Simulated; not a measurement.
# SnS2 (Berndtite-2T) (P-3m1): settings compared, part 2 of 2

### 4 Relaxation of cell and atoms, PBE+D3(BJ)+ATM

Input file input.yaml:

```yaml
crystal:
  lattice:
    - [3.639, 0.0, 0.0]
    - [-1.8195, 3.1514664444, 0.0]
    - [0.0, 0.0, 5.868]
  atoms:
    - { symbol: Sn, position: [0.0, 0.0, 0.0] }
    - { symbol: S, position: [0.6666666667, 0.3333333333, 0.75] }
    - { symbol: S, position: [0.3333333333, 0.6666666667, 0.25] }
kpoints:
  mp_grid: { grid: [8, 8, 5] }
scf:
  occupations: { method: fermi_dirac, width: 0.05 }
hamiltonian:
  xc: pbe
  dispersion: d3bjatm
  pseudopotentials: { kind: all_electron, lapw: { basis_error: 0.002 } }
output:
  forces: true
  stress: true
relax:
  f_tol: 0.005
  max_steps: 60
  cell: {}
```

Command:

```sh
$ dft run input.yaml --threads 2 --pin off --max-ram 6144MiB --backend cpu --events-out ev --progress --plain --runs-dir out
```

Run time: 24 s. Hardware: 2 threads of Arm Neoverse V1, shared host; peak memory 0.36 GiB.

The run converged. Its results:

```
Free energy                            : -189816.7987 eV
Relaxed volume                         : 22.77 Å³/atom
Relaxed cell                           : a = 3.672 Å, b = 3.672 Å, c = 5.850 Å, α = 90.00°, β = 90.00°, γ = 120.00°
Space group after relaxing (to 0.05 Å) : P-3m1 (No. 164)
Energy gained by relaxing              : 3.7 meV/atom
Ionic steps                            : 5
Pressure after relaxing                : 0.0 GPa
Band gap on the k mesh                 : 1.35 eV
```

The path:
```tsv
step	energy change (eV)	largest force (eV/Å)	volume (Å³)
1	0.0000	0.2580	67.30
2	-0.0086	0.1589	68.78
3	-0.0102	0.0544	68.92
4	-0.0112	0.0011	68.31
5	-0.0112	0.0012	68.31
```

Final structure:
```cif
data_structure
_symmetry_space_group_name_H-M 'P 1'
_symmetry_Int_Tables_number 1
_cell_length_a 3.6718
_cell_length_b 3.6718
_cell_length_c 5.8500
_cell_angle_alpha 90.000
_cell_angle_beta 90.000
_cell_angle_gamma 120.000
_cell_volume 68.31
loop_
_atom_site_label
_atom_site_type_symbol
_atom_site_fract_x
_atom_site_fract_y
_atom_site_fract_z
_atom_site_occupancy
Sn1 Sn 0.00000 0.00000 0.00000 1
S1 S 0.66667 0.33333 0.74729 1
S2 S 0.33333 0.66667 0.25271 1
```

Caveat: spin-orbit coupling is left out, which moves the levels of the heavy elements; an odd mesh through Γ misses points on the zone boundary, where band edges often lie.

### 5 Relaxation of cell and atoms, PBE+D4

Changes to input.yaml since step 4:

```diff
@@ -15,3 +15,3 @@
   xc: pbe
-  dispersion: d3bjatm
+  dispersion: d4
   pseudopotentials: { kind: all_electron, lapw: { basis_error: 0.002 } }
```

Potentials or basis: all-electron LAPW, scalar-relativistic.

Command:

```sh
$ dft run input.yaml --threads 2 --pin off --max-ram 6144MiB --backend cpu --events-out ev --progress --plain --runs-dir out
```

The log of the run:

```text
Warning: RAYON_NUM_THREADS=2 ignored (pool sized by the plan → 2); use --threads N
The last accepted step is kept in <dir> (removed where the run ends without a failure and the disk answers)
LAPW: plane waves up to 7.834 Å⁻¹, error target 2.0e-3 eV per atom; small_component_spin mean_spin; S in spheres of 1.077 Å, 14 of its electrons in bands, Dirac shells []; Sn in spheres of 1.409 Å, 22 of its electrons in bands, Dirac shells [] (how accurate: hamiltonian.pseudopotentials.lapw.basis_error, Limitations)
Engine: dft, aarch64-unknown-linux-gnu
Pseudopotentials: kind: all_electron
Pseudopotential: Sn, LAPW, valence charge 22, lapw/all_electron/scalar/gaussian/Sn, Koelling and Harmon's equation, gaussian nucleus
Pseudopotential: S, LAPW, valence charge 14, lapw/all_electron/scalar/gaussian/S, Koelling and Harmon's equation, gaussian nucleus
Functional definition: PBE
  parameter kappa = 0.804
  parameter beta = 0.06672455060314922
  exchange = pbe_x(kappa = kappa, mu = beta*pi^2/3)
  correlation = pbe_c(beta = beta)
Crystal: 3 atoms, lattice volume = 67.295 Å³
Basis set: ecut = 233.82986320860672 eV, 549 PW (Γ), exchange–correlation at level 2
Bands: 30, of which v1, the nominal top of the filled ones, is band 25 counted from 1 (24 counted from 0)
Symmetry: 12 space group operations
Space group: P-3m1 (ITA 164), of the structure as read, at distance tolerance 4.1e-5 Å
k-points: 40 of 320
Non-local potential: Sn, projectors of the file, none
Non-local potential: S, projectors of the file, none
Initial density: superposition of atomic densities (chi_scale 0.1, normalization cell, long waves kept (reshape's long-wave potential 0.15 eV rms))
Initial wavefunctions: plane waves of lowest kinetic energy (no species holds an atomic orbital)
[... 63 lines left out ...]
SCF converged after 2 iterations
Free energy (F): -189816.936399 eV
Harris-Foulkes:  -189816.936399 eV  (|F-HF|=5.10e-8)
Internal energy: -189816.936399 eV  (E = F + TS)
E sigma→0 (E₀):  -189816.936399 eV
Entropy (-TS):   -0.000000 eV (-0.000 meV/atom)
Fermi energy:    9.034601 eV
--- Per-component energies (eV) ---
  E_band       = -3248.660567
  E_kinetic    = 198605.826822
  E_xc         = -5894.622638
  E_electrostatic = -382527.066858  (all electrons and nuclei)
  E_disp       = -1.073726  (pairwise vdW)
  E_smearing   = -0.000000  (= −TS)
  E_closure    = 0.000000  (closes the sum)
  E_atoms      = -189802.775228  (free atoms, spherical and without spin; not in F)
  Σ components = -189816.936399   (vs F -189816.936399, Δ=0.00e0)
  Basis errors (estimates in eV, not in F): energy 8.9e-4 per atom: plane waves 8.3e-4 (4.9e-4 summed), levels above the bands 5.2e-52, relativity 5.6e-8, radial functions 6.2e-5, core shells 3.4e-8; eigenvalues (radial functions only) 3.2e-6; not estimated: angular momenta, meshes, grids; target (lapw.basis_error) 2.0e-3; muffin-tin radii S 1.079 Å, Sn 1.411 Å
--- Forces (eV/Å), atoms counted from 1 ---
  atom   1  Sn    -0.00000000     0.00000000     0.00000000
  atom   2  S      0.00000000     0.00000000    -0.00250292
  atom   3  S      0.00000000     0.00000000     0.00250292
  max |Σ_I F_I| component: 3.47e-18 eV/Å
--- Stress (GPa, compression-positive) ---
        0.039687      -0.000000       0.000000
       -0.000000       0.039687       0.000000
        0.000000       0.000000       0.002988
  P = ⅓ Tr σ = 0.0275 GPa (0.275 kbar)
--- Relaxed structure (4 steps of the walk, 4 accepted, 1 SCFs on fresh bases) ---
  F+E_penalty+E_count = -189816.93639930 eV   max|allowed force component| = 2.503e-3 eV/Å   (the final SCF, on the basis selected at the relaxed cell)
  cell:  # Å, volume = 67.6553 Å³
    - [3.6679637080969263, 1.0338213789270817e-33, -6.7491129961093e-19]
    - [-1.8339818540484631, 3.1765497513713075, 3.374556498054655e-19]
    - [-1.0883153355589652e-18, 1.759683874978143e-33, 5.806591115685786]
  atoms:
    - { symbol: Sn, position: [7.681950197303131e-35, 5.219998974640465e-35, 3.9416575232374614e-19] }
    - { symbol: S, position: [0.6666666666666665, 0.33333333333333326, 0.7454499727381712] }
    - { symbol: S, position: [0.33333333333333326, 0.6666666666666665, 0.25455002726182874] }
```

Run time: 24 s. Hardware: 2 threads of Arm Neoverse V1, shared host; peak memory 0.36 GiB.

What came out:

* Free energy: -189816.9364 eV
* Relaxed volume: 22.55 Å³/atom
* Relaxed cell: a = 3.668 Å, b = 3.668 Å, c = 5.807 Å, α = 90.00°, β = 90.00°, γ = 120.00°
* Space group after relaxing (to 0.05 Å): P-3m1 (No. 164)
* Energy gained by relaxing: 3.3 meV/atom
* Ionic steps: 5
* Pressure after relaxing: 0.0 GPa
* Band gap on the k mesh: 1.33 eV

Forces on the atoms (eV/Å):
```
Sn   0.000  0.000  0.000
S    0.000  0.000 -0.003
S    0.000  0.000  0.003
```

Step by step:
```csv
step,energy change (eV),largest force (eV/Å),volume (Å³)
1,0.0000,0.2558,67.30
2,-0.0058,0.2075,67.85
3,-0.0093,0.0167,68.23
4,-0.0099,0.0024,67.66
5,-0.0099,0.0025,67.66
```

Final structure:
```
CELL_PARAMETERS angstrom
3.66796 0.00000 0.00000
-1.83398 3.17655 0.00000
0.00000 0.00000 5.80659
ATOMIC_POSITIONS crystal
Sn 0.00000 0.00000 0.00000
S 0.66667 0.33333 0.74545
S 0.33333 0.66667 0.25455
```

Caveat: spin-orbit coupling is left out, which moves the levels of the heavy elements; an odd mesh through Γ misses points on the zone boundary, where band edges often lie.

### 6 Overview

```csv
level,gap on the mesh (eV),pressure (GPa),relaxed volume (Å³/atom)
PBE,1.54,0.0,27.51
PBE+D3(BJ),1.33,0.0,22.57
PBE+D3(BJ)+ATM,1.35,0.0,22.77
PBE+D4,1.33,0.0,22.55
```

Alike in all rows: task relaxation of cell and atoms; potentials or basis all-electron LAPW, scalar-relativistic; no spin polarisation; cell relaxed; k mesh 8 × 8 × 5; smearing fermi-dirac 0.05 eV; basis error allowed 0.002 eV/atom.

Caveats: spin-orbit coupling is left out, which moves the levels of the heavy elements; an odd mesh through Γ misses points on the zone boundary, where band edges often lie; the volume moved by over 15 % (some runs); this functional lacks dispersion, which binds the layers, so the pressure and a relaxed spacing across them are unreliable, and here the layers came unbound (some runs).

Compare energies only between runs with the same functional and basis.
